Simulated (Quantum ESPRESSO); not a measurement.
Runs of Quantum ESPRESSO 7.5 on SiC (Moissanite 3C). Symmetry: F-43m, No. 216, cubic system. Conventional cell: a = 4.358 Å, b = 4.358 Å, c = 4.358 Å, α = 90.00°, β = 90.00°, γ = 90.00°. Around Si (site symmetry -43m) lie 4 C at 1.89 Å. Around C (site symmetry -43m) lie 4 Si at 1.89 Å. 

```tsv
task	level	potentials or basis	cell	k mesh	cutoff (eV)	k points per string	form of the LDA correlation	q mesh	k mesh for the Wannier functions	projections	mesh quality	gap on the mesh (eV)	pressure (GPa)
Berry-phase polarisation	PBE	SSSP 1.3 efficiency PBE	atoms moved at random, drawn with an rms of 0.1 Å	5 × 5 × 5	748	10 × 10 × 10	-	-	-	-	coarse	1.58	3.9
phonon dispersion	LDA	PseudoDojo 0.4.1 SR LDA standard	relaxed	4 × 4 × 4, shifted	1116	-	PW92	4 × 4 × 4	-	-	coarse	-	0.0
Berry-phase polarisation	LDA	JTH 2.0 LDA	relaxed	5 × 5 × 5	490	10 × 10 × 10	PW92	-	-	-	coarse	1.75	-
Wannier functions	LDA	PseudoDojo 0.4.1 SR LDA standard	as given	6 × 6 × 6	1116	-	PW92	-	6 × 6 × 6	Si sp, C sp	not flagged	1.32	-4.9
Berry-phase polarisation	RPBE	GBRV 1.5 PBE	relaxed	5 × 5 × 5	612	10 × 10 × 10	-	-	-	-	coarse	(a)	0.0
phonons and Raman activities	LDA	PseudoDojo 0.4.1 SR LDA standard	relaxed	6 × 6 × 6, shifted	1116	-	PW92	-	-	-	not flagged	-	0.0
Berry-phase polarisation	LDA	PseudoDojo 0.4.1 SR LDA standard	relaxed	5 × 5 × 5	1116	10 × 10 × 10	PW92	-	-	-	coarse	(b)	0.0
```

Alike in all rows: no spin polarisation; smearing fermi-dirac 0.05 eV.

Question: Fill in the values left out.

Answer: (a) 1.89; (b) 1.77.

Caveats: some runs use coarse meshes; an odd mesh through Γ misses points on the zone boundary, where band edges often lie (some runs); with symmetry on, the polarisation can be off by several percent (some runs); the cutoff is low for these files, which shifts pressure and relaxed volume (some runs); the Wannier minimisation didn't converge (some runs); the potentials were made for another functional, which shifts forces and pressure (some runs).

Cost: 7 timed runs behind this took 28 s to 23 min of wall time each (median 47 s), on one thread of Arm Neoverse V1. The hosts were shared, so the times are rough.
